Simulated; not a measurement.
## GdSF

Level of theory: DFT, PBE, scalar-relativistic, collinear spin; plane waves to 420 eV with PAW datasets, Γ-centred 8×8×4 mesh, 0.05 eV Gaussian smearing; PAW files: the program's generated set soft_2.

```
Gd S F
1.0
     3.84948    0.00000    0.00000
     0.00000    3.84948    0.00000
     0.00000    0.00000    6.91636
Gd S F
2 2 2
Direct
  0.50000 0.00000 0.23028
  0.00000 0.50000 0.76972
  0.50000 0.00000 0.64442
  0.00000 0.50000 0.35558
  0.00000 0.00000 0.00000
  0.50000 0.50000 0.00000
```

The chain of runs began from a cell as deposited in COD, expanded in volume.

Magnetic state: ferromagnetic, site spin moments Gd 6.86 μB.

Cell and atoms are those of this level's equilibrium.

The cell has space group P4/nmm (read at 0.01 Å). In it the stress is 0.00, 0.00, 0.00, 0.00, 0.00, 0.00 GPa and the largest force component 0.000 eV/Å. Each change below starts from this cell, without further relaxation. Stress is in GPa, positive in compression, in the order xx, yy, zz, yz, xz, xy; energies are counted from the cell above.

Task: One atom was moved along a Cartesian axis, and these forces appeared. Which atom, and about how far?
```
atom  Fx (eV/Å)     Fy      Fz
 Gd1      0.000  0.000   0.342
 Gd2      0.000  0.000   0.033
  S3      0.000  0.000   0.355
  S4      0.000  0.000   0.432
  F5      0.000  0.000  -0.993
  F6      0.000  0.000  -0.168
```

Result: Atom 5 (F) is moved by 0.20 Å along z; the energy changes by 98.0 meV per cell.

Task: What happens when atom 2 (Gd) is moved by 0.02 Å along z?

Result: The energy changes by 1.8 meV per cell, and the force on it along the shift is -0.183 eV/Å (−F/u = 9.14 eV/Å²). Stress: -0.02, -0.02, 0.10, 0.00, 0.00, 0.00.
```
atom  Fx (eV/Å)     Fy      Fz
 Gd1      0.000  0.000   0.091
 Gd2      0.000  0.000  -0.183
  S3      0.000  0.000   0.035
  S4      0.000  0.000   0.018
  F5      0.000  0.000   0.019
  F6      0.000  0.000   0.019
```
In a harmonic crystal the energy would rise by −½F·u = ½ × 9.14 × 0.02² eV = 1.8 meV, which matches.

Task: What stress follows from an engineering strain of 1 % in xz, atoms carried along?

Result: 0.01, 0.01, 0.01, 0.00, -0.50, 0.00 GPa; the energy changes by 1.6 meV per cell.
| atom | Fx (eV/Å) | Fy | Fz |
| --- | --- | --- | --- |
| Gd1 | 0.003 | 0.000 | 0.002 |
| Gd2 | -0.003 | 0.000 | -0.002 |
| S3 | 0.003 | 0.000 | -0.001 |
| S4 | -0.003 | 0.000 | 0.001 |
| F5 | -0.019 | 0.000 | 0.000 |
| F6 | 0.019 | 0.000 | 0.000 |
The change of the stress over the strain gives a clamped-atom stiffness of about 50 GPa for this component.
In a harmonic crystal the energy would rise by V(½Cε² − σ₀ε), with σ₀ the stress of the unstrained cell, = 1.6 meV, which matches.

Task: What stress follows from an engineering strain of 3 % in xx, atoms carried along?

Result: -4.66, -1.75, -1.91, 0.00, 0.00, 0.00 GPa; the energy changes by 46.1 meV per cell. The gap on the mesh goes from 1.10 eV to 1.00 eV.
```
atom  Fx (eV/Å)     Fy      Fz
 Gd1      0.000  0.000   0.038
 Gd2      0.000  0.000  -0.038
  S3      0.000  0.000   0.055
  S4      0.000  0.000  -0.055
  F5      0.000  0.000  -0.092
  F6      0.000  0.000   0.092
```
The change of the stress over the strain gives a clamped-atom stiffness of about 155 GPa for this component, a secant value that lies under the elastic constant in tension and over it in compression, by several per cent for each per cent of strain.
In a harmonic crystal the energy would rise by V(½Cε² − σ₀ε), with σ₀ the stress of the unstrained cell, = 44.7 meV, close to the run's value; the rest has the sign of the anharmonic part, which a secant stiffness overstates.

Task: All atoms and the cell are disturbed at random:
```
CELL_PARAMETERS angstrom
3.83882 -0.03269 0.05257
-0.03269 3.83260 0.00358
0.09446 0.00642 6.90192
ATOMIC_POSITIONS crystal
Gd 0.50974 0.97964 0.22467
Gd 0.99072 0.51686 0.78049
S 0.48422 0.03042 0.64589
S 0.01992 0.48630 0.35569
F 0.01161 0.01189 0.97708
F 0.48379 0.47489 0.01618
```
Give the energy change, the stress and the forces.

Result: 301.5 meV per cell; stress 2.39, 1.18, 2.62, 0.33, -1.97, 1.09 GPa. The gap on the mesh goes from 1.10 eV to 1.09 eV. Spin moments: Gd 6.82, 6.81 μB.
```
atom  Fx (eV/Å)      Fy      Fz
 Gd1      0.071   0.193   0.792
 Gd2     -0.013  -0.086  -1.071
  S3      0.367  -0.500  -0.157
  S4     -0.450   0.209  -0.037
  F5     -0.456  -0.363   0.942
  F6      0.481   0.548  -0.469
```

Task: All atoms and the cell are disturbed at random:
```
CELL_PARAMETERS angstrom
3.90474 0.00475 -0.00337
0.00475 3.87385 -0.05092
-0.00606 -0.09149 6.92695
ATOMIC_POSITIONS crystal
Gd 0.48744 0.99420 0.23116
Gd 0.00455 0.49681 0.77584
S 0.50195 0.99590 0.65116
S 0.01393 0.50035 0.35264
F 0.99362 0.00773 0.98965
F 0.49851 0.50502 0.99955
```
Give the energy change, the stress and the forces.

Result: 82.0 meV per cell; stress -2.01, -1.71, -1.13, 1.25, 0.10, -0.12 GPa.
```
atom  Fx (eV/Å)      Fy      Fz
 Gd1      0.315   0.111   0.131
 Gd2     -0.069   0.045  -0.388
  S3      0.038   0.043  -0.378
  S4     -0.362  -0.063   0.050
  F5      0.091  -0.158   0.419
  F6     -0.012   0.022   0.165
```

Semilocal functionals without a U place occupied f levels too high and empty ones too low, so gaps that touch them come out too small. Scalar-relativistic only: spin–orbit splittings of the heavy atoms' levels are missing. The run wasn't fully tested for a lower electronic state. Site moments are of spin, integrated over atomic spheres.

Run times: 7 timed runs behind this (inputs of 6 atoms) took 13 s to 1.9 min of wall time each (median 40 s), on 4 threads of Arm Neoverse V2. Launch command: `dft run input.yaml --threads 4 --pin off --max-ram 8192MiB --backend cpu --events-out ev --progress --plain --runs-dir out`. The hosts were shared, and the program was a development build.
